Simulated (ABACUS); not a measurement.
MnRh under changes of volume

One of the cells (14.103 Å³/atom); the others are scaled copies at fixed shape and fractional positions:

```
Rh Mn
1.0
     3.04400    0.00000    0.00000
     0.00000    3.04400    0.00000
     0.00000    0.00000    3.04400
Rh Mn
1 1
Cartesian
  1.5220 1.5220 1.5220
  0.0000 0.0000 0.0000
```

- Program: ABACUS 3.10.1
- Functional: PBE
- Potentials or basis: PseudoDojo NC SR 0.4.1 PBE standard
- Cutoff: 1320 eV
- Density cutoff: 5279 eV
- Basis: plane waves
- k mesh: 9 × 9 × 9
- Occupations: fermi-dirac, width 0.05 eV
- Spin: collinear spin, ferromagnetic start
- Starting moments: [0.6, 4.0] μB

| volume (Å³/atom) | energy over the lowest point (meV/atom) | pressure (GPa) | moment (μB per cell) |
| --- | --- | --- | --- |
| 13.257 | 24.91 | 11.4 | 4.05 |
| 13.539 | ? | ? | ? |
| 13.821 | 1.07 | 2.5 | 4.08 |
| 14.103 | 0.00 | -1.2 | 4.09 |
| 14.385 | 5.19 | -4.5 | 4.10 |
| 14.667 | 15.94 | -7.5 | 4.10 |
| 14.949 | 31.58 | -10.0 | 4.10 |

What does the run at 13.539 Å³/atom give?

Energy over the lowest point 9.15 meV/atom; pressure 6.7 GPa; moment 4.07 μB per cell.

Worked out: A Birch-Murnaghan fit of order 3 (a polynomial in V^(-2/3)) to the other rows has its minimum at 14.01 Å³/atom with B0 = V·E''(V) = 182 GPa and B' = 4.7. It gives 9.07 meV/atom at 13.539 Å³/atom, against the run's 9.15, and -dE/dV = 6.7 GPa, against 6.7. A parabola through the other rows of the moment, of slope 0.0552 μB per Å³/atom there, gives 4.07 μB, against the run's 4.07.

Energies are extrapolated to zero smearing.

Timing: 7 timed runs behind this (PBE equation of state; inputs of 2 atoms) took 26 to 39 s of wall time each (median 38 s), on 4 MPI ranks of Intel Xeon Platinum 8259CL (Skylake/Cascade Lake). Launch command: `OMP_NUM_THREADS=1 mpirun -np 4 abacus > log`. The hosts were shared with other jobs.
